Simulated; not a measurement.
# Lu2CdS4: field gradients at two levels of theory

Cell: a Materials Project structure (computed, not necessarily an observed phase), taken as it stands.

```cif
data_Lu2CdS4
_symmetry_space_group_name_H-M 'Fd-3m:1'
_symmetry_Int_Tables_number 227
_cell_length_a 11.0438
_cell_length_b 11.0438
_cell_length_c 11.0438
_cell_angle_alpha 90.000
_cell_angle_beta 90.000
_cell_angle_gamma 90.000
loop_
_atom_site_label
_atom_site_type_symbol
_atom_site_symmetry_multiplicity
_atom_site_Wyckoff_symbol
_atom_site_fract_x
_atom_site_fract_y
_atom_site_fract_z
Lu Lu 16 c 0.6250 0.3750 0.8750
Cd Cd 8 b 0.0000 0.0000 0.5000
S S 32 e 0.8666 0.8666 0.3666
```

One atom of each set is listed; the run and its k-mesh use a cell of 14 atoms with edges of 7.81, 7.81, 7.81 Å.

First run. Method: Kohn–Sham DFT, PBE, plane waves and PAW, scalar-relativistic, 420 eV cutoff, Γ-centred 5×5×5 k-points, Fermi–Dirac smearing 0.02 eV.

```
site  V_zz (10²¹ V/m²)     η
  Lu             -0.98  0.00
   S              5.94  0.00
```

Second run. The same atoms and settings, except that the functional is r2SCAN and the cutoff is 500 eV.

Q: What does the second run give?

A: 

```csv
site,V_zz,η,change of V_zz
Lu,-0.99,0.00,-0.01
S,5.36,0.00,-0.58
```

The largest change of V_zz is on S, from 5.94 to 5.36. In per cent, |V_zz| changes by +1 on Lu, -10 on S (all sites that start above 0.5). Sites without a gradient aren't listed.

Without spin–orbit coupling the gradients at and beside Lu can be off by some per cent, at some sites by more.

Run times: of two timed runs behind this (inputs of 14 atoms), the shorter needed 52 s of wall time and the longer 80 s, on one thread of Arm Neoverse V1. Launch command: `dft run input.yaml --threads 1 --pin off --max-ram 2560MiB --backend cpu --events-out ev --progress --plain --runs-dir out`. The hosts were shared with other jobs. The program was a development build.
